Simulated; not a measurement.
Here is a calculation.

The input input.yaml:

```yaml
crystal:
  lattice:
    - [2.9231543218, -1.78260634, 0.0]
    - [2.9231543218, 1.78260634, 0.0]
    - [-0.0346671232, 0.0, 5.8515199368]
  atoms:
    - { symbol: Co, position: [0.0, 0.0, 0.0], spin: 2.5 }
    - { symbol: Cl, position: [0.32143739, 0.32143739, 0.22126488] }
    - { symbol: Cl, position: [0.67856261, 0.67856261, 0.77873512] }
hamiltonian:
  xc: pbe
  pseudopotentials: { kind: paw }
magnetization:
  spin_polarized: true
  initial_magnetization: 2.5
  spin_locking: { lock_magnetization: hard }
kpoints:
  mp_grid: { grid: [7, 7, 4] }
scf:
  occupations: { method: fermi_dirac, width: 0.05 }
  lower_state_search: "off"
output:
  forces: true
  stress: true
  eigenvalues: true
```

Potentials or basis: built-in PAW.

Command:

```sh
$ dft run input.yaml --threads 2 --pin off --max-ram 5632MiB --backend cpu --events-out ev --progress --plain --runs-dir out
```

(1) What does it give for the pressure?

(2) Estimate the largest force.

Results:

(1) 3.1 GPa.

(2) 0.399 eV/Å.

Caveat: this functional lacks dispersion, which binds the layers, so the pressure and a relaxed spacing across them are unreliable; the total moment is fixed, so each spin has its own Fermi level; a cell with one magnetic atom can't hold antiferromagnetic order, which such compounds often take; the thresholds are loose for stress.

Timing: the PBE single point behind this (3 atoms in its input) took 3.4 s on 2 threads of Intel Xeon 6975P-C (Granite Rapids), with a peak memory of 0.45 GiB. The host was shared, so the time is rough. The program was a development build.
